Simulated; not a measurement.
# H4BrN: the band gap up the ladder of functionals

The task here is to estimate one member of a computed series from the others.

The runs shown are made with an electronic-structure code. PAW datasets, plane waves. Computed at 0 K without zero-point motion; spin polarisation is off.

## The system as given

The cell was relaxed beforehand with r2SCAN+rVV10.

It is cubic, P-43m (No. 215); a = 3.986 Å in the conventional setting, 10.55 Å³ an atom. Around H lie 1 N at 1.03 Å; around Br lie 4 H at 2.42 Å; around N lie 4 H at 1.03 Å.

Coordinates:

Space group P-43m (No. 215). a = 3.986 Å, b = 3.986 Å, c = 3.986 Å, α = 90.00°, β = 90.00°, γ = 90.00°
```json
{"atom": "H", "site": "4e", "symmetry": ".3m", "x": "0.1496", "y": "0.1496", "z": "0.1496"}
{"atom": "Br", "site": "1b", "symmetry": "-43m", "x": "0.5000", "y": "0.5000", "z": "0.5000"}
{"atom": "N", "site": "1a", "symmetry": "-43m", "x": "0.0000", "y": "0.0000", "z": "0.0000"}
```

Set-up of the first run:

Input file input.yaml:

```yaml
crystal:
  lattice:
    - [3.985754791, 0.0, 0.0]
    - [0.0, 3.985754791, 0.0]
    - [0.0, 0.0, 3.985754791]
  atoms:
    - { symbol: H, position: [0.1495673043, 0.1495673043, 0.1495673043] }
    - { symbol: H, position: [0.1495673043, 0.8504326957, 0.8504326957] }
    - { symbol: H, position: [0.8504326957, 0.8504326957, 0.1495673043] }
    - { symbol: H, position: [0.8504326957, 0.1495673043, 0.8504326957] }
    - { symbol: Br, position: [0.5, 0.5, 0.5] }
    - { symbol: "N", position: [0.0, 0.0, 0.0] }
kpoints:
  mp_grid: { grid: [6, 6, 6] }
  band_path:
    path:
      - [[0.0, 0.0, 0.0], [-9.576630958768e-50, 0.5, 1.288542184441e-34], [0.5, 0.5, 9.422464723728e-34], [0.0, 0.0, 0.0], [0.5, 0.5, 0.5], [-9.576630958768e-50, 0.5, 1.288542184441e-34]]
      - [[0.5, 0.5, 0.5], [0.5, 0.5, 9.422464723728e-34]]
    npoints: 10
hamiltonian:
  xc: pbe
scf:
  occupations: { method: fermi_dirac, width: 0.02 }
  n_extra_bands: 5
output:
  forces: true
  stress: true
  eigenvalues: true
```

Command:

```sh
> dft run input.yaml --threads 2 --pin off --max-ram 20275MiB --backend cpu --events-out ev --progress --plain --runs-dir out
```

Steps of the session up to this table: PBE band path; r2SCAN; HSE06; PBE+SOC; PBE0; LDA; DDH-PBE0; Single point with r2SCAN0.

One table of the session follows, with a row left open; its other results are not shown here.

```
   level  gap (eV)
     PBE      4.26
  r2SCAN      4.86
   HSE06      5.50
 PBE+SOC      4.18
    PBE0      6.20
     LDA      3.98
DDH-PBE0         ?
 r2SCAN0      6.54
```

Estimate the missing values for DDH-PBE0.

**Answer.** gap (eV): 6.76. In the column «gap (eV)» it is the highest.

Meshes: PBE 6×6×6, r2SCAN 6×6×6, HSE06 4×4×4, PBE+SOC 6×6×6, PBE0 4×4×4, LDA 6×6×6, DDH-PBE0 4×4×4, r2SCAN0 4×4×4

The gap runs from 3.98 eV (LDA) to 6.76 eV (DDH-PBE0). Against HSE06, PBE is short by 1.24 eV, at 78 % of it, and r2SCAN 89 %. PBE0 lies 0.71 eV above HSE06, which differs from it by screening the long-range exchange. The levels disagree on whether the gap is direct.

Limits of these values: Warnings in the runs' records: stress scf threshold loose, stress exchange threshold loose.

Timing: 8 timed runs behind this (inputs of 6 atoms) took 0.89 to 22 s of wall time each (median 4.8 s), on 2 threads of AMD EPYC 7R13 (Zen 3), plus one NVIDIA H100 GPU for 5 of the runs. Among them: LDA single point, 0.89 s on 2 threads; PBE band structure, 1.5 s on 2 threads; r2SCAN single point, 2.1 s on 2 threads; HSE06 single point, 7 s on one NVIDIA H100 GPU, with 2 threads; PBE0 single point, 11 s on one NVIDIA H100 GPU, with 2 threads; r2SCAN0 single point, 12 s on one NVIDIA H100 GPU, with 2 threads. This isn't a like-for-like benchmark. The hosts were shared, so the times are rough. The program was a development build.
